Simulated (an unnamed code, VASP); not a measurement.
**One calculation of Nb2N, two programs**

INCAR

```
SYSTEM = Nb2N
PREC = Accurate ; ENCUT = 520
EDIFF = 1E-7 ; ISMEAR = -1
SIGMA = 0.05 ; LREAL = .False.
LASPH = .True. ; NELM = 80
ALGO = Normal ; ISIF = 2
LWAVE = .False. ; LCHARG = .False.
GGA = PE ; NBANDS = 22
```

The input KPOINTS:

```
regular mesh
0
Gamma
  10 10 6
  0 0 0
```

The input POSCAR:

```
Nb2N
1.0
    3.1989698259      0.0000000000      0.0000000000
   -1.5994849129      2.7703891351      0.0000000000
    0.0000000000      0.0000000000      4.9206041844
Nb N
2 1
Direct
    0.3333333333      0.6666666667      0.7475800000
    0.6666666667      0.3333333333      0.2524200000
    0.0000000000      0.0000000000      0.5000000000
```

The input input.yaml:

```yaml
crystal:
  lattice:
    - [3.1989698259, 0.0, 0.0]
    - [-1.5994849129, 2.7703891351, 0.0]
    - [0.0, 0.0, 4.9206041844]
  atoms:
    - { symbol: Nb, position: [0.3333333333, 0.6666666667, 0.74758] }
    - { symbol: Nb, position: [0.6666666667, 0.3333333333, 0.25242] }
    - { symbol: "N", position: [0.0, 0.0, 0.5] }
hamiltonian:
  xc: pbe
  pseudopotentials: { kind: paw }
kpoints:
  mp_grid: { grid: [10, 10, 6] }
scf:
  occupations: { method: fermi_dirac, width: 0.05 }
output:
  forces: true
  stress: true
  eigenvalues: true
```

Change from the starting cell: volume scaled by 1.04.

Alike in both runs: task single point; functional PBE; k mesh 10 × 10 × 6; occupations fermi-dirac, width 0.05 eV; no spin polarisation.

|  | VASP | unnamed code |
| --- | --- | --- |
| version | VASP 6.6.1 | unnamed code |
| potentials or method | VASP PAW PBE potentials, release 64 (Nb_sv, N) | unnamed-code PAW |
| plane-wave cutoff (eV) | 520 | 420 |
| valence electrons in the cell | 31 | 31 |

|  | VASP | unnamed code | unnamed code less VASP |
| --- | --- | --- | --- |
| gap on the k mesh at the Fermi level (eV) | none | none | - |
| pressure (GPa) | -12.4 | -12.0 | +0.40 |
| largest component of the traceless stress (GPa) | 0.49 | 0.48 | -0.013 |
| rms of the force components (eV/Å) | 0.236 | 0.234 | -0.0023 |

Atom by atom the forces differ by 0.002 eV/Å (rms over components). A gap of «none» marks a metal or a gap that the smearing closes.

Run times:

|  | VASP | unnamed code |
| --- | --- | --- |
| wall time | not given | 1.4 s |
| run on | 1 core | 2 threads |
| processor | Intel Xeon 6975P-C (Granite Rapids) | Intel Xeon at 2.7 GHz |
| launch command | `mpirun -np 1 vasp_std > vasp.out` | `dft run input.yaml --threads 2 --pin off --max-ram 5120MiB --backend cpu --events-out ev --progress --plain --runs-dir out` |

Each run was timed once on a host shared with other jobs, which can slow it. A time includes anything else that the run computed. The unnamed code was a development build. These times show the scale of the cost.
